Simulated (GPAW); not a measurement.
YZn:

```
Y Zn
1.0
     3.56000    0.00000    0.00000
     0.00000    3.56000    0.00000
     0.00000    0.00000    3.56000
Y Zn
1 1
Direct
  0.00000 0.00000 0.00000
  0.50000 0.50000 0.50000
```

```yaml
Program: GPAW 26.7.0
Task: single point
Functional: PBE
Potentials_or_basis: GPAW PAW data sets (gpaw-data 1.2.1)
Cutoff: 600 eV
Basis: pw
k_mesh: 8 × 8 × 8
Occupations: fermi-dirac, width 0.05 eV
Spin: no spin polarisation
```

On this cell: pressure 0.9 GPa; largest force zero by symmetry; band gap on the k mesh none (metal or under the smearing width).

The same run follows on a disturbed copy (atoms moved at random, drawn with an rms of 0.05 Å):

```xyz
2
Lattice="3.5600 0.0000 0.0000 0.0000 3.5600 0.0000 0.0000 0.0000 3.5600" Properties=species:S:1:pos:R:3 pbc="T T T"
Y     0.0047   -0.0343   -0.0232
Zn    1.7289    1.7631    1.7665
```

Task: What changes?

Result: The energy (extrapolated to zero smearing) moves by +2.5 meV/atom; pressure 1.0 GPa; largest force 0.169 eV/Å; band gap on the k mesh none (metal or under the smearing width).

Forces in eV/Å, atoms in the order of the input:
```
Y   -0.159  0.050  0.028
Zn   0.159 -0.050 -0.028
```

Of two timed runs behind this (PBE single point; inputs of 2 atoms), the shorter took 28 s of wall time and the longer 4.6 min, on one thread of AMD EPYC 7R43 (Zen 3). The hosts were shared, so the times are rough.
